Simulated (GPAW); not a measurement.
HgS:

```
Hg S
1.0
     0.00000    2.92585    2.92585
     2.92585    0.00000    2.92585
     2.92585    2.92585    0.00000
Hg S
1 1
Direct
  0.00000 0.00000 0.00000
  0.75000 0.75000 0.75000
```

Measurements of this composition are mostly on another form, of space group No. 152.

- Program: GPAW 26.7.0
- Task: relaxation of cell and atoms
- Functional: PBE
- Dispersion: D3(BJ)
- Potentials or basis: GPAW PAW data sets (gpaw-data 1.2.1)
- Cutoff: 600 eV
- Basis: pw
- k mesh: 8 × 8 × 8
- Occupations: fermi-dirac, width 0.05 eV
- Spin: no spin polarisation

At the start: pressure 2.5 GPa; volume 25.05 Å³/atom.

Problem. Where does the relaxation end?

Solution. Over 3 steps the energy falls by 8.0 meV/atom and the volume is 26.03 Å³/atom (+3.9 %); space group F-43m (No. 216, to 0.05 Å).

Step by step:
```
step  energy change (eV)  largest force (eV/Å)  pressure (GPa)  volume (Å³)
   1              0.0000                0.0000            2.50        50.09
   2             -0.0060                0.0000            1.94        50.52
   3             -0.0159                0.0000            0.10        52.05
```

Final structure:
```
CELL_PARAMETERS angstrom
0.00000 2.96346 2.96346
2.96346 0.00000 2.96346
2.96346 2.96346 0.00000
ATOMIC_POSITIONS crystal
Hg 0.00000 0.00000 0.00000
S 0.75000 0.75000 0.75000
```

Caveat: the real-space grid changes only in steps as the cell moves; pairwise dispersion overbinds metals, which lowers pressure and volume.

Timing: the PBE+D3(BJ) cell relaxation behind this (2 atoms in its input) needed 51 s of wall time on one thread of Arm Neoverse V1. The host was shared with other jobs, which can slow a run.
